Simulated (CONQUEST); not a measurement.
Runs of CONQUEST 1.3 on TiS2. The structure is trigonal, space group P-3m1 (No. 164). The conventional cell has a = 3.412 Å, b = 3.412 Å, c = 5.695 Å, α = 90.00°, β = 90.00°, γ = 120.00°. Ti (site symmetry -3m) is surrounded by 6 S at 2.43 Å. S (site symmetry 3m) has 3 Ti at 2.43 Å as nearest neighbours. 

| task | level | potentials or basis | spin | cell | k mesh | smearing | optimiser | max steps of the ions | mesh quality | gap on the mesh (eV) | pressure (GPa) | V0 of scaled cells (Å³/atom) | B0 (GPa) | largest force (eV/Å) |
| --- | --- | --- | --- | --- | --- | --- | --- | --- | --- | --- | --- | --- | --- | --- |
| single point | PBE | PseudoDojo NC PBE, DZP, grid cutoff 150 Ha | off | atoms moved at random, drawn with an rms of 0.05 Å | 8 × 5 × 5 | fermi-dirac 0.05 eV | - | - | not flagged | none | -0.2 | - | - | 0.25 |
| equation of state | PBEint | PseudoDojo NC PBEsol, SZ, grid of 32 × 60 × 60 points | collinear, random start | as given | 7 × 4 × 4 | fermi-dirac 0.027 eV | - | - | not flagged | - | - | 19.55 | (a) | - |
| single point | PBE | PseudoDojo NC PBE, DZP, grid cutoff 150 Ha | off | as given | 8 × 5 × 5 | fermi-dirac 0.05 eV | - | - | not flagged | none | 0.8 | - | - | (b) |
| equation of state | PBE | PseudoDojo NC PBE, DZP, grid of 36 × 60 × 64 points | off | as given | 8 × 5 × 5 | fermi-dirac 0.05 eV | - | - | not flagged | - | - | 19.30 | 97 | - |
| relaxation of the atoms | OLYP | PseudoDojo NC PBE, SZP, grid cutoff 150 Ha | off | atoms relaxed from: volume scaled by 0.92 | 5 × 3 × 3 | fermi-dirac 0.1 eV | sqnm | 30 | coarse | none | 6.7 | - | - | 0.02 |

Problem. Estimate the missing entries.

Solution. (a) 102; (b) 0.08.

Caveats: some runs use coarse meshes; the basis of atomic orbitals isn't converged, which shifts pressures, moduli and gaps; the box holds several primitive cells, so bands are folded and the points are those of the box's own zone (some runs); the potentials were made for another functional, which shifts forces and pressure (some runs); the atomic basis is small (some runs); the cell was scaled at fixed shape and fractional positions, which overstates the stiffness of a crystal with free parameters, most of all of layers and chains (some runs); the DZP basis gives volumes some 2 % larger than converged bases do, and moduli off by several per cent (some runs); the energies along the path lack the entropy term of the smearing (some runs).

A gap of «none» marks a metal or a gap under the smearing width.

Wall time of the runs: PBE single point (2 runs), 72 to 82 s each; OLYP relaxation, 4.8 min; PBEint equation of state, 10 min; PBE equation of state, 19 min. They ran on one thread of various AMD EPYC and Intel Xeon processors. This isn't a like-for-like benchmark. The hosts were shared with other jobs.
